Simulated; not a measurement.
Structure: a 4-atom cell of N (P6_3/mmc) from a materials database, at its r2SCAN+rVV10 minimum. N is surrounded by 1 N at 1.09 Å.

Space group P6_3/mmc (No. 194). a = 3.579 Å, b = 3.579 Å, c = 7.641 Å, α = 90.00°, β = 90.00°, γ = 120.00°

| atom | site | symmetry | x | y | z |
| --- | --- | --- | --- | --- | --- |
| N | 4f | 3m. | 0.3333 | 0.6667 | 0.3216 |

3 runs of the program on this cell differ in the functional (and in the settings that go with it). Levels are in eV from each run's valence top; v1 is the last filled band, c1 the first empty one.

Run A, mean stress -0.4 GPa (compression positive):
```
point     v5     v3     v1    c1    c2    c3
    Γ  -1.53  -1.49  -0.08  8.34  8.34  8.60
    M  -2.31  -1.64  -0.05  6.89  7.55  7.96
    K  -2.10  -2.01  -0.17  7.09  7.62  7.62
```

Run B, mean stress -0.4 GPa (compression positive):
```
point     v5     v3     v1     c1     c2     c3
    Γ  -1.02  -0.97  -0.06  11.87  11.87  12.17
    M  -1.84  -1.13  -0.05  10.17  10.94  11.42
    K  -1.62  -1.52  -0.18  10.39  11.02  11.02
```

Run C, mean stress -4.3 GPa (compression positive):
```
point     v5     v3     v1     c1     c2     c3
    Γ  -0.37  -0.31  -0.06  16.84  16.84  17.22
    M  -1.30  -0.49  -0.06  14.65  15.63  16.27
    K  -1.06  -0.92  -0.17  14.92  15.73  15.73
```

Q: Match the runs to LDA, DDH-PBE0, PBE0.

A: A is LDA, B is PBE0, C is DDH-PBE0. In order of the gap: LDA 6.89, PBE0 10.17, DDH-PBE0 14.65 eV.

Calculated for a static, non-magnetic cell.

The stress of a hybrid is loosely converged in these runs.

The meshes of the hybrids are coarse, so their gaps aren't converged to the digits shown.

Timing: 7 timed runs behind this (inputs of 4 atoms) needed 0.84 to 35 s of wall time each (median 15 s), on 2 threads of AMD EPYC 9R45 (Zen 5) or Arm Neoverse V1. For example: LDA single point, 0.84 s; PBE band structure, 1.1 s; PBE0 single point, 18 s; r2SCAN+rVV10 relaxation, 35 s. Launch command: `dft run input.yaml --threads 2 --pin off --max-ram 2211MiB --backend cpu --events-out ev --progress --plain --runs-dir out`. This isn't a like-for-like benchmark. The hosts were shared, so the times are rough. The program was a development build.
